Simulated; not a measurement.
**Debugging a calculation of Zr3Si2**

The input below was meant for crystalline Zr3Si2, with PBE, plane waves and PAW.

```yaml
crystal:
  lattice:
    - [7.10277134, 0.0, 0.0]
    - [0.0, 7.10277134, 0.0]
    - [0.0, 0.0, 3.71373656]
  atoms:
    - { symbol: Zr, position: [0.17407467, 0.67407467, 0.5] }
    - { symbol: Zr, position: [0.82592533, 0.32592533, 0.5] }
    - { symbol: Zr, position: [0.32592533, 0.17407467, 0.5] }
    - { symbol: Zr, position: [0.67407467, 0.82592533, 0.5] }
    - { symbol: Zr, position: [0.0, 0.0, 0.0] }
    - { symbol: Zr, position: [0.5, 0.5, 0.0] }
    - { symbol: Si, position: [0.62185435, 0.12185435, 0.0] }
    - { symbol: Si, position: [0.37814565, 0.87814565, 0.0] }
    - { symbol: Si, position: [0.87814565, 0.62185435, 0.0] }
    - { symbol: Si, position: [0.12185435, 0.37814565, 0.0] }
basis:
  ecutwfc: 420
kpoints:
  mp_grid: { grid: [6, 6, 10] }
hamiltonian:
  xc: hse
scf:
  occupations: { method: gaussian, width: 0.1 }
output:
  forces: true
  stress: true
  eigenvalues: true
```

Command:

```bash
dft run input.yaml --threads 2 --pin off --max-ram 5120MiB --backend cpu --events-out ev --progress --plain --runs-dir out
```

From the log:

```text
Error: YAML parse error: error: line 22 column 7: hamiltonian.xc: unknown variant `hse`, expected one of `lda`, `lda-pw`, `pw92`, `pbe`, `pbesol`, `rpbe`, `revpbe`, `blyp`, `pbe0`, `revpbe0`, `b3lyp`, `b3lyp5`, `hse06`, `wpbeh`, `hiss`, `lc_wpbe`, `cam_b3lyp`, `hf`, `r2scan`, `r2scanh`, `r2scan0`, `r2scan50`
  --> <input>:22:7
   |
20 |   mp_grid: { grid: [6, 6, 10] }
21 | hamiltonian:
22 |   xc: hse
   |       ^ hamiltonian.xc: unknown variant `hse`, expected one of `lda`, `lda-pw`, `pw92`, `pbe`, `pbesol`, `rpbe`, `revpbe`, `blyp`, `pbe0`, `revpbe0`, `b3lyp`, `b3lyp5`, `hse06`, `wpbeh`, `hiss`, `lc_wpbe`, `cam_b3lyp`, `hf`, `r2scan`, `r2scanh`, `r2scan0`, `r2scan50`
23 | scf:
24 |   occupations: { method: gaussian, width: 0.1 }
   |
```

Problem. Name the fault and the cure.

Solution. The fault is a functional's name that the program doesn't know. The name isn't in the program's list. The cure is a listed name.

Mended input, as a difference:

```diff
 hamiltonian:
-  xc: hse
+  xc: pbe
```

Result of the mended run: a pressure of 0.12 GPa, no gap.

The mended run took 69 s on 2 threads of AMD EPYC (Zen 3), with other jobs on the host, peak memory 0.76 GiB.